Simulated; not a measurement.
The system is LuC2.

```
Lu C
1.0
    -1.77805    2.33675    2.43151
     1.77805   -2.33675    2.43151
     1.77805    2.33675   -2.43151
Lu C
1 2
Direct
  0.00000 0.00000 0.00000
  0.35979 0.50000 0.85979
  0.64021 0.50000 0.14022
```

The cell comes from a database or a generator and needn't be the stable form of this composition.

```yaml
Program: an electronic-structure code
Task: single point
Functional: PBE
Potentials_or_basis: built-in PAW
Cutoff: "420 eV (not typed: the program's choice for these potentials)"
k_mesh: 9 × 9 × 9
Occupations: fermi-dirac, width 0.05 eV
Spin: no spin polarisation
```

On this cell: pressure -0.2 GPa; largest force 0.202 eV/Å; band gap on the k mesh none (metal or under the smearing width).

The same run follows on a disturbed copy (atoms moved at random, drawn with an rms of 0.05 Å):

```
Lu C
1.0
    -1.77805    2.33675    2.43151
     1.77805   -2.33675    2.43151
     1.77805    2.33675   -2.43151
Lu C
1 2
Direct
  0.01232 0.00096 0.01914
  0.35061 0.49371 0.86118
  0.64329 0.52460 0.15495
```

**Question.** What does the disturbed cell give?

**Answer.** The energy (extrapolated to zero smearing) moves by +16.1 meV/atom; pressure 1.0 GPa; largest force 0.817 eV/Å; band gap on the k mesh none (metal or under the smearing width).

Forces on the atoms (eV/Å):
```
Lu   0.067 -0.632  0.133
C    0.106 -0.019  0.330
C   -0.173  0.651 -0.463
```

Stress tensor (GPa, compression positive):
```
 0.81  0.94  0.01
 0.94  0.98 -0.65
 0.01 -0.65  1.26
```

Of two timed runs behind this (PBE single point; inputs of 3 atoms), the shorter needed 2.9 s of wall time and the longer 23 s, on 2 threads of Arm Neoverse V2. Launch command: `dft run input.yaml --threads 2 --pin off --max-ram 5120MiB --backend cpu --events-out ev --progress --plain --runs-dir out`. The hosts were shared, and the program was a development build.
